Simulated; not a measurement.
## CuO: band structure with PBE+U

The system is CuO.

```xyz
4
Lattice="1.9910 -2.1536 0.0000 1.9910 2.1536 0.0000 0.0000 0.0000 5.1559" Properties=species:S:1:pos:R:3 pbc="T T T"
Cu    0.9955   -1.0768    0.0000
Cu    0.9955    1.0768    2.5780
O     1.9910    0.0000    1.2890
O     1.9910    0.0000    3.8669
```

Measurements of this composition are mostly on another form, of space group No. 15.

```json
{"Program": "unnamed code", "Task": "band structure", "Functional": "PBE", "Potentials or basis": "built-in PAW", "Cutoff": "420 eV (not typed: the program's choice for these potentials)", "k mesh": "9 × 9 × 5", "Occupations": "fermi-dirac, width 0.05 eV", "Spin": "no spin polarisation", "Hubbard terms": "Cu d U = 5.3 eV", "Path": "[[\"G\", \"X\", \"S\", \"R\", \"A\", \"Z\", \"G\", \"Y\", \"X1\", \"A1\", \"T\", \"Y\"], [\"Z\", \"T\"]]", "Points for each segment of the path": "14", "Hubbard projectors": "ortho-atomic (the default)", "Double counting": "fll (the default)"}
```

| Property | Result |
| --- | --- |
| Pressure | 4.3 GPa |
| Band gap on the k mesh | none (metal or under the smearing width) |

Stress tensor (GPa, compression positive):
```
4.24 0.00 0.00
0.00 3.90 0.00
0.00 0.00 4.73
```

Levels at the corners of the path, in eV from the Fermi level:
| point | band 23 | band 24 | band 25 | band 26 | band 27 | band 28 |
| --- | --- | --- | --- | --- | --- | --- |
| Γ | -2.76 | -2.10 | 0.63 | 0.83 | 1.77 | 6.68 |
| X | -2.00 | -1.91 | -1.83 | 1.24 | 2.96 | 7.67 |
| S | -2.50 | -1.84 | 0.33 | 0.56 | 4.33 | 6.42 |
| R | -2.80 | -2.49 | -0.25 | 0.71 | 4.90 | 6.44 |
| A | -2.27 | -2.27 | -0.52 | -0.52 | 4.75 | 4.75 |
| Z | -1.94 | -1.94 | 0.20 | 0.20 | 3.92 | 3.92 |
| Γ | -2.76 | -2.10 | 0.63 | 0.83 | 1.77 | 6.68 |
| Y | -1.98 | -1.86 | -1.83 | 1.25 | 2.82 | 7.87 |
| X1 | -2.00 | -1.91 | -1.83 | 1.24 | 2.96 | 7.67 |
| A1 | -2.27 | -2.27 | -0.52 | -0.52 | 4.75 | 4.75 |
| T | -2.24 | -2.24 | -0.53 | -0.53 | 4.70 | 4.70 |
| Y | -1.98 | -1.86 | -1.83 | 1.25 | 2.82 | 7.87 |
| Z | -1.94 | -1.94 | 0.20 | 0.20 | 3.92 | 3.92 |
| T | -2.24 | -2.24 | -0.53 | -0.53 | 4.70 | 4.70 |

Eigenvalues of the final occupation matrices:
```tsv
site	spin	trace	eigenvalues
site 1	1	4.76	0.80 0.97 0.99 0.99 1.00
site 2	1	4.76	0.80 0.97 0.99 0.99 1.00
```

Run time: 8.3 s on 2 threads of Arm Neoverse V1 (shared host), peak memory 0.5 GiB.

Caveat: the pressure holds a Pulay correction of +0.7 GPa for the finite cutoff; the run has no spin polarisation; U without spin polarisation on a metal has little footing.
